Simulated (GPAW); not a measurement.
A run of GPAW 26.7.0:

run.py

```python
import json
import numpy as np
from ase import Atoms
from ase.constraints import FixSymmetry
from ase.filters import FrechetCellFilter
from ase.io import read, write
from ase.optimize import BFGS
from phonopy import Phonopy
from phonopy.structure.atoms import PhonopyAtoms
from gpaw import GPAW, PW

atoms = read('POSCAR')

calc = GPAW(mode=PW(600),
            xc='PBE',
            kpts={'size': (7, 7, 4), 'gamma': True},
            occupations={'name': 'fermi-dirac', 'width': 0.05},
            nbands=26,
            convergence={'density': 1e-06, 'eigenstates': 1e-09},
            maxiter=150,
            txt='gpaw.txt')
atoms.calc = calc
atoms.set_constraint(FixSymmetry(atoms))
BFGS(FrechetCellFilter(atoms), trajectory='relax.traj', logfile='-').run(fmax=0.005, steps=40)
atoms.set_constraint()
energy = atoms.get_potential_energy()
forces = atoms.get_forces()
stress = atoms.get_stress()
calc.write('gs.gpw')
write('result.traj', atoms)
print('Cell:', atoms.cell.cellpar().round(4))
print(atoms.get_scaled_positions().round(5))

def force_constants(scale):
    unit = PhonopyAtoms(symbols=atoms.get_chemical_symbols(), cell=atoms.cell[:] * scale**(1 / 3),
                        scaled_positions=atoms.get_scaled_positions())
    ph = Phonopy(unit, supercell_matrix=np.diag([1, 1, 1]), primitive_matrix=np.eye(3), symprec=1e-4)
    ph.generate_displacements(distance=0.01)
    forces = []
    for i, sc in enumerate(ph.supercells_with_displacements):
        a = Atoms(sc.symbols, cell=sc.cell, scaled_positions=sc.scaled_positions, pbc=True)
        c = GPAW(mode=PW(510),
                 xc='PBE',
                 kpts={'size': (7, 7, 4), 'gamma': True},
                 occupations={'name': 'fermi-dirac', 'width': 0.05},
                 nbands=26,
                 convergence={'density': 1e-06, 'eigenstates': 1e-09},
                 maxiter=150,
                 txt=f'disp-{scale:.3f}-{i:02d}.txt')
        a.calc = c
        f = a.get_forces()
        forces.append(f - f.mean(axis=0))
        print(f'displacement {i}: drift', f.mean(axis=0).round(5), flush=True)
    ph.forces = forces
    ph.produce_force_constants()
    ph.symmetrize_force_constants()
    return ph

qpoints = [[0.0, 0.0, 0.0]]
results = {}
for scale in [1.0]:
    ph = force_constants(scale)
    ph.run_qpoints(qpoints)
    nu = ph.qpoints.frequencies * 33.35641  # THz to cm^-1
    results[f'{scale:.3f}'] = nu.tolist()
    for qp, f in zip(qpoints, nu):
        print(scale, np.round(qp, 4), f.round(2))
json.dump(results, open('phonons.json', 'w'))
```

The input POSCAR:

```
NbW
1.0
    1.6174292500     -2.2736268592      0.0000000000
    1.6174292500      2.2736268592      0.0000000000
    0.0000000000      0.0000000000      4.5984946638
W Nb
1 1
Direct
    0.5000000000      0.5000000000      0.5000000000
    0.0000000000      0.0000000000      0.0000000000
```

Potentials or basis: GPAW PAW data sets (gpaw-data 1.2.1), pw.

Command:

```sh
$ OMP_NUM_THREADS=1 python run.py
```

Hardware: 1 thread of Intel(R) Xeon(R) Platinum 8259CL CPU @ 2.50GHz (Skylake/Cascade Lake) (shared host).

Question: Estimate the wall time of this run.

Answer: It took 4.6 min on 1 thread of Intel(R) Xeon(R) Platinum 8259CL CPU @ 2.50GHz (Skylake/Cascade Lake), with other jobs on the host, peak memory 0.37 GiB. Counts: scf iterations 96, plane waves 1145, bands 26, k points 48.
